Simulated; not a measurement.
Runs of the program on SiGe. It takes space group P6_3mc (No. 186, hexagonal). Conventional cell: a = 3.904 Å, b = 3.904 Å, c = 6.451 Å, α = 90.00°, β = 90.00°, γ = 120.00°. Ge (site symmetry 3m) has 4 Si at 2.40 to 2.41 Å as nearest neighbours. Si (site symmetry 3m) is surrounded by 4 Ge at 2.40 to 2.41 Å. The cell comes from a database or a generator and needn't be the stable form of this composition.

```csv
share of exact exchange,gap on the mesh (eV),pressure (GPa),largest force (eV/Å)
0.3,1.16,(a),0.04
0.25,1.03,(b),0.03
0.5,1.68,-1.3,0.04
0.4,1.41,-0.6,0.04
```

Alike in all rows: task single point; level HSE06 form with a typed share of exact exchange; potentials or basis built-in PAW; no spin polarisation; cell as given; k mesh 4 × 4 × 2; cutoff (eV) 420; smearing fermi-dirac 0.05 eV; the mesh is coarse, so values aren't converged.

Estimate the missing entries.

(a) 0.1; (b) 0.5.

Caveats: all runs use coarse meshes; the PAW data sets come from PBE, with cores solved anew for the run's functional, which leaves a small shift of forces and pressure; the thresholds are loose for stress.

A k mesh can miss the band edges, and the runs leave out spin-orbit coupling on Ge.

Timing: 4 timed runs behind this (inputs of 4 atoms) took 20 to 26 s of wall time each, on 2 threads of Intel Xeon at 2.7 GHz. Launch command: `dft run input.yaml --threads 2 --pin off --max-ram 5632MiB --backend cpu --events-out ev --progress --plain --runs-dir out`. The hosts were shared with other jobs. The program was a development build.
